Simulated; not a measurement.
## Relaxing ScCd

Method: DFT PBE, scalar-relativistic, plane waves, PAW. Settings: 420 eV cutoff, 12×12×12 k-mesh, Gaussian smearing of 0.10 eV, no spin polarisation.

What was changed: relaxed at 1 GPa.

Command:

```bash
dft run input.yaml --threads 1 --pin off --max-ram 1331MiB --backend cpu --events-out ev --progress --plain --runs-dir out
```

Input:

```yaml
crystal:
  lattice:
    - [3.5312362056, 0.0, 0.0]
    - [0.0, 3.5312362056, 0.0]
    - [0.0, 0.0, 3.5312362056]
  atoms:
    - { symbol: Sc, position: [0.5, 0.5, 0.5] }
    - { symbol: Cd, position: [0.0, 0.0, 0.0] }
basis:
  ecutwfc: 420
kpoints:
  mp_grid: { grid: [12, 12, 12] }
hamiltonian:
  xc: pbe
scf:
  occupations: { method: gaussian, width: 0.1 }
output:
  forces: true
  stress: true
  eigenvalues: true
relax:
  adjacent_minimum: "off"
  f_tol: 0.008
  max_steps: 50
  cell: { stress_tol: 0.08, p_target: 1.0 }
```

F is the free energy. Steps run on the plane waves of an earlier cell, but the last one, and at times one on the way, on a freshly chosen basis, so a repeated geometry can differ a little in energy. The relaxation lowers the enthalpy F + PV at the target pressure, so F itself can rise.

Steps:

```tsv
step	F − F(1) (eV)	largest force component (eV/Å)	V (Å³/atom)	P (GPa)
1	0.0000	0.000	22.017	0.67
2	0.0018	0.000	21.854	1.19
3	0.0010	0.000	21.914	1.00
4	0.0011	0.000	21.914	1.00
```

Relaxed structure:

```
CELL_PARAMETERS angstrom
3.52573 0.00000 0.00000
0.00000 3.52573 0.00000
0.00000 0.00000 3.52573
ATOMIC_POSITIONS crystal
Sc 0.50000 0.50000 0.50000
Cd 0.00000 0.00000 0.00000
```

It takes space group Pm-3m (No. 221, cubic). Conventional cell: a = 3.526 Å, b = 3.526 Å, c = 3.526 Å, α = 90.00°, β = 90.00°, γ = 90.00°. Sc (site symmetry m-3m) is surrounded by 8 Cd at 3.05 Å. Cd (site symmetry m-3m) has 8 Sc at 3.05 Å as nearest neighbours.

The run converged. The run took roughly 23 core-seconds.